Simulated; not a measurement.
CaS (Oldhamite): the effect of functional

Crystal: CaS (Oldhamite).

```
Ca S
1.0
     0.00000    2.82392    2.82392
     2.82392    0.00000    2.82392
     2.82392    2.82392    0.00000
Ca S
1 1
Direct
  0.00000 0.00000 0.00000
  0.50000 0.50000 0.50000
```

The cell isn't the ideal one: volume scaled by 0.98.

Alike in all runs:

```yaml
Program: an electronic-structure code
Task: single point
Potentials_or_basis: all-electron LAPW, scalar-relativistic
Cutoff: 169 eV (chosen from the basis error)
Basis_error_allowed: 0.001 eV/atom
k_mesh: 8 × 8 × 8
Occupations: fermi-dirac, width 0.05 eV
Spin: no spin polarisation
```

```tsv
functional	gap on the mesh (eV)	pressure (GPa)
LDA	2.09	-2.8
PBEsol	2.18	-0.5
r2SCAN	?	?
```

What does the run with functional r2SCAN give?

gap on the mesh 2.74 eV; pressure 1.6 GPa.

A k mesh can miss the band edges.

Runs at the PBE level aren't shown here.

Timing: 3 timed runs behind this (inputs of 2 atoms) took 4.2 to 6.6 s of wall time each, on one thread of AMD EPYC 7R43 (Zen 3). The hosts were shared with other jobs. The program was a development build.
